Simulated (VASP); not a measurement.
Runs of VASP 6.6.1 on CuI. It takes space group P6_3mc (No. 186, hexagonal). The conventional cell has a = 4.310 Å, b = 4.310 Å, c = 7.090 Å, α = 90.00°, β = 90.00°, γ = 120.00°. I (site symmetry 3m) has 4 Cu at 2.62 to 2.73 Å as nearest neighbours. Cu (site symmetry 3m) has 4 I at 2.62 to 2.73 Å as nearest neighbours. Measurements of this composition are mostly on another form, of space group No. 216.

| level | potentials or basis | gap on the mesh (eV) |
| --- | --- | --- |
| r2SCAN | VASP PAW PBE potentials, release 64 (I, Cu) | 1.59 |
| TB-mBJ | VASP PAW PBE potentials, release 64 (I, Cu) | (a) |
| PBEsol | VASP PAW PBE potentials, release 64 (I, Cu) | 1.01 |
| LDA | VASP PAW LDA potentials, release 64 (I, Cu) | 0.98 |

Alike in all rows: task band structure; no spin polarisation; cell as given; k mesh 8 × 8 × 4; cutoff (eV) 520; smearing gaussian 0.02 eV.

Problem. Estimate the missing entries.

Solution. (a) 2.16.

Caveats: spin-orbit coupling is left out, which moves the levels of the heavy elements.

A k mesh can miss the band edges, and the runs leave out spin-orbit coupling on I.

Wall time of the runs with 4 atoms in the input: LDA band structure, 5.1 min; PBEsol band structure, 5.8 min; TB-mBJ band structure, 8.7 min; r2SCAN band structure, 13 min. They ran on one MPI rank of Intel Xeon Platinum 8259CL (Skylake/Cascade Lake). Each time covers all that its run computed. The hosts were shared with other jobs, which can slow a run.
